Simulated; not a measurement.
Theory: DFT PBE, scalar-relativistic, plane waves, PAW.

Cutoff 420 eV; k points 12×16×16 on the computed 2-atom cell (Γ-centred); Gaussian smearing, width 0.10 eV; no spin polarisation.

```xyz
2
Lattice="3.7989 0.0000 0.0000 0.0000 1.8067 2.1395 0.0000 -1.8067 2.1395" Properties=species:S:1:pos:R:3 pbc="T T T"
Ti   -0.0346    0.0212    0.1724
Si    1.8995    0.0000    2.3819
```

**Question.** Is this geometry at equilibrium? Which atom feels the largest force?

**Answer.** It isn't. Atom 2 (Si) feels (-0.28, 0.13, -0.06) eV/Å, 0.315 eV/Å in size, and symmetry-related atoms feel the same size.

**Question.** Give all forces and the stress.

**Answer.**
| atom | Fx | Fy | Fz |
| --- | --- | --- | --- |
| Ti1 | 0.279 | -0.134 | 0.055 |
| Si2 | -0.279 | 0.134 | -0.055 |
Stress (GPa, compression positive):
```
 0.75 -0.12  0.19
-0.12  0.58  0.03
 0.19  0.03 -1.20
```

Timing: the PBE single point behind this (2 atoms in its input) took 1.7 min on one thread (processor not recorded). Launch command: `dft run input.yaml --threads 1 --pin off --max-ram 1331MiB --backend cpu --events-out ev --progress --plain --runs-dir out`. The program was a development build.
